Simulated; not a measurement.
Here is a calculation.

The input input.yaml:

```yaml
crystal:
  lattice:
    - [0.0, 3.08, 3.08]
    - [3.08, 0.0, 3.08]
    - [3.08, 3.08, 0.0]
  atoms:
    - { symbol: Te, position: [0.5, 0.5, 0.5] }
    - { symbol: In, position: [0.0, 0.0, 0.0] }
hamiltonian:
  xc: blyp
  pseudopotentials: { kind: paw }
kpoints:
  mp_grid: { grid: [8, 8, 8] }
  band_path:
    path:
      - [[0.0, 0.0, 0.0], [0.5, 0.0, 0.5], [0.5, 0.25, 0.75], [0.375, 0.375, 0.75], [0.0, 0.0, 0.0], [0.5, 0.5, 0.5], [0.625, 0.25, 0.625], [0.5, 0.25, 0.75], [0.5, 0.5, 0.5], [0.375, 0.375, 0.75]]
      - [[0.625, 0.25, 0.625], [0.5, 0.0, 0.5]]
    npoints: 14
scf:
  occupations: { method: fermi_dirac, width: 0.05 }
  n_extra_bands: 6
output:
  forces: true
  stress: true
  eigenvalues: true
  fatbands: false
  write_density: true
  write_potential: true
  elf: true
  volumetric_format: npy
```

Potentials or basis: built-in PAW.

Run with:

```console
$ dft run input.yaml --threads 2 --pin off --max-ram 5632MiB --backend cpu --events-out ev --progress --plain --runs-dir out
```

Question: Estimate the band gap on the k mesh.

Answer: None (metal or under the smearing width).

Question: Predict the pressure.

Answer: 7.0 GPa.

Levels at the corners of the path, in eV from the Fermi level:
```
point  band 11  band 12  band 13  band 14  band 15  band 16  band 17  band 18  band 19  band 20
    Γ   -12.69    -2.41    -1.70    -1.70    -1.70     5.22     5.22     5.22     5.78     5.78
    X   -10.96    -5.19    -4.18    -3.29    -3.29     3.09     6.78     6.78     8.05    10.67
    W   -10.97    -5.60    -4.39    -4.39     0.20     2.56     5.51     5.51     8.07     8.07
    K   -11.02    -5.81    -4.76    -2.76    -1.49     4.18     4.69     5.85     6.84     9.40
    Γ   -12.69    -2.41    -1.70    -1.70    -1.70     5.22     5.22     5.22     5.78     5.78
    L   -11.55    -7.03    -1.42    -1.42     1.26     1.96     1.96     1.97     8.97     9.90
    U   -11.02    -5.81    -4.76    -2.76    -1.49     4.18     4.69     5.85     6.84     9.40
    W   -10.97    -5.60    -4.39    -4.39     0.20     2.56     5.51     5.51     8.07     8.07
    L   -11.55    -7.03    -1.42    -1.42     1.26     1.96     1.96     1.97     8.97     9.90
    K   -11.02    -5.81    -4.76    -2.76    -1.49     4.18     4.69     5.85     6.84     9.40
    U   -11.02    -5.81    -4.76    -2.76    -1.49     4.18     4.69     5.85     6.84     9.40
    X   -10.96    -5.19    -4.18    -3.29    -3.29     3.09     6.78     6.78     8.05    10.67
```

Caveat: spin-orbit coupling is left out, which moves the levels of the heavy elements; the PAW data sets come from PBE, with cores solved anew for the run's functional, which leaves a small shift of forces and pressure.

Run time: the BLYP band structure behind this (2 atoms in its input) needed 1.6 s on 2 threads of Intel Xeon 6975P-C (Granite Rapids), with a peak memory of 0.42 GiB. The host was shared, and the program was a development build.
